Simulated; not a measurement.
SnAu: how the plane-wave cutoff moves the results

Level of theory: DFT r2SCAN, scalar-relativistic, plane waves, PAW.

```
CELL_PARAMETERS angstrom
4.29635 -0.01078 0.01210
-2.15751 3.69946 0.00518
0.01546 0.01656 5.53898
ATOMIC_POSITIONS crystal
Sn 0.37071 0.67335 0.23650
Sn 0.64352 0.30519 0.74223
Au 0.00324 0.01908 0.02120
Au 0.97172 0.99234 0.52296
```

The Γ-centred k-mesh is 8×8×6, the occupation rule is Gaussian smearing, 0.1 eV and the spin treatment is unpolarised. The valence charge of the PAW sets is Sn 14, Au 19.

The atoms stay fixed while the plane-wave cutoff is varied. ΔE is the energy extrapolated to zero smearing, less that of the reference run (600 eV). The cell was strained and its atoms displaced at random, so that forces don't vanish. Spin–orbit coupling is left out. Pressure is positive in compression and holds a correction for the finite cutoff (Pulay stress).

Times are rough; the reference took 2.6 min on 1 thread of Intel(R) Xeon(R) Platinum 8259CL CPU @ 2.50GHz (Skylake/Cascade Lake) (shared host), peak memory 1.2 GiB.

Problem. Tried: 200, 250, 300, 350, 500, 600 eV. From which plane-wave cutoff on does the energy per atom stay within 100, 10 and 1 meV of the reference?

Solution. 300 for 100 meV, 350 for 10 meV, 500 for 1 meV. The reference itself isn't shown to be converged. At 350 eV, where the energy is within 10 meV, force components already agree to within 0.008 eV/Å, where the largest force is 1.397 eV/Å.

```tsv
cutoff (eV)	ΔE (meV/atom)	P (GPa)	largest change of a force component (eV/Å)	plane waves at Γ	wall time (s)
200	7593	3.83	0.407	557	42
250	979	7.93	0.087	767	50
300	86.6	6.86	0.039	1013	64
350	9.82	6.46	0.008	1323	79
500	0.67	6.39	0.000	2223	130
600	0.00	6.39	0.000	2925	160
```